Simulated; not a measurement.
# CrTe2: the effect of fixed moment

The system is CrTe2.

```xyz
3
Lattice="3.8633 0.0000 0.0000 -1.9316 3.3457 0.0000 0.0000 0.0000 6.1996" Properties=species:S:1:pos:R:3 pbc="T T T"
Te    1.9316    1.1152    4.6365
Te    0.0000    2.2305    1.5631
Cr    0.0000    0.0000    3.0998
```

The cell is a database's computed one.

Alike in all runs:

- Program: an electronic-structure code
- Task: single point
- Functional: PBEsol
- Potentials or basis: built-in PAW
- Cutoff: 420 eV (not typed: the program's choice for these potentials)
- k mesh: 7 × 7 × 4
- Occupations: fermi-dirac, width 0.05 eV

Task: One run gave: energy over the lowest run 984.6 meV/atom; pressure 5.7 GPa; largest force 1.11 eV/Å. Which fixed moment did it use?
A. 1.5
B. 2.2
C. 0.8
D. 6
E. 0

Result: D.

```csv
fixed moment,spin,starting moments,energy over the lowest run (meV/atom),pressure (GPa),largest force (eV/Å)
0,"collinear spin, program default start",-,281.1,-8.2,0.32
0.8,"collinear spin, ferromagnetic start","[0.0, 0.0, 0.8] μB",228.4,-7.3,0.32
1.5,"collinear spin, ferromagnetic start","[0.0, 0.0, 1.5] μB",115.7,-5.5,0.24
2.2,"collinear spin, ferromagnetic start","[0.0, 0.0, 2.2] μB",0.0,-4.0,0.19
3,"collinear spin, ferromagnetic start","[0.0, 0.0, 3.0] μB",20.4,-3.2,0.27
3.8,"collinear spin, ferromagnetic start","[0.0, 0.0, 3.8] μB",165.5,-1.5,0.22
4.5,"collinear spin, ferromagnetic start","[0.0, 0.0, 4.5] μB",366.7,0.4,0.01
6,"collinear spin, ferromagnetic start","[0.0, 0.0, 6.0] μB",984.6,5.7,1.11
```

Caveats: this functional lacks dispersion, which binds the layers, so the pressure and a relaxed spacing across them are unreliable; the total moment is fixed, so each spin has its own Fermi level; the PAW data sets come from PBE, with cores solved anew for the run's functional, which leaves a small shift of forces and pressure; the thresholds are loose for stress; a cell with one magnetic atom can't hold antiferromagnetic order, which such compounds often take (some runs); forces of over 1 eV/Å show positions far from the minimum, so gaps and moduli don't describe the material at rest (some runs).

Run times: 8 timed runs behind this (PBEsol single point; inputs of 3 atoms) took 3.7 to 9.7 s of wall time each (median 5.7 s), on 2 threads of Arm Neoverse V2. Launch command: `dft run input.yaml --threads 2 --pin off --max-ram 5632MiB --backend cpu --events-out ev --progress --plain --runs-dir out`. The hosts were shared with other jobs. The program was a development build.
